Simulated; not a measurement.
Theory: DFT PBE, scalar-relativistic, plane waves, PAW. All cells share a 420 eV cutoff and Γ-centred k meshes spaced at most about 0.3 Å⁻¹ (about 0.25 or finer for metals, 2π included). No spin polarisation.

All energies are static (0 K, no zero-point motion).

Question: Which of these relaxed structures of Nb₂C is the lowest in energy?
1.

Space group P-3m1 (No. 164). a = 3.137 Å, b = 3.137 Å, c = 4.988 Å, α = 90.00°, β = 90.00°, γ = 120.00°
```
atom  site  symmetry       x       y       z
  Nb    2d       3m. 0.6667  0.3333  0.7504
   C    1a      -3m. 0.0000  0.0000  0.0000
```

2.

Space group Pmmm (No. 47). a = 3.089 Å, b = 3.276 Å, c = 8.220 Å, α = 90.00°, β = 90.00°, γ = 90.00°
```
atom  site  symmetry       x       y       z
  Nb    2q       mm2  0.0000  0.0000  0.2761
  Nb    1e       mmm  0.0000  0.5000  0.0000
  Nb    1h       mmm  0.5000  0.5000  0.5000
   C    2t       mm2  0.5000  0.5000  0.2126
```

Answer: 1. The other, cell 2, lies 0.31 eV/atom higher. Forms: cell 1 anti-cadmium iodide type, P-3m1; cell 2 Pmmm. Counting C atoms around Nb (those within 1.25 times the shortest such distance or 1.15 times the sum of covalent radii; a slash parts the counts of unlike sites): cell 1 has Nb 3; cell 2 has Nb 2/4. Origin: cell 1, reached from a Materials Project cell; cell 2, invented, then shaken at random and relaxed again. The lowest form computed isn't among them: it has space group Pnma (No. 62), 14.1 Å³/atom, is reached from a Materials Project cell and lies 16 meV/atom below the best shown.

Cells relaxed within their symmetry can be saddle points. Some structure types and database cells were kept out of the candidates from the start, so a known form may be missing.
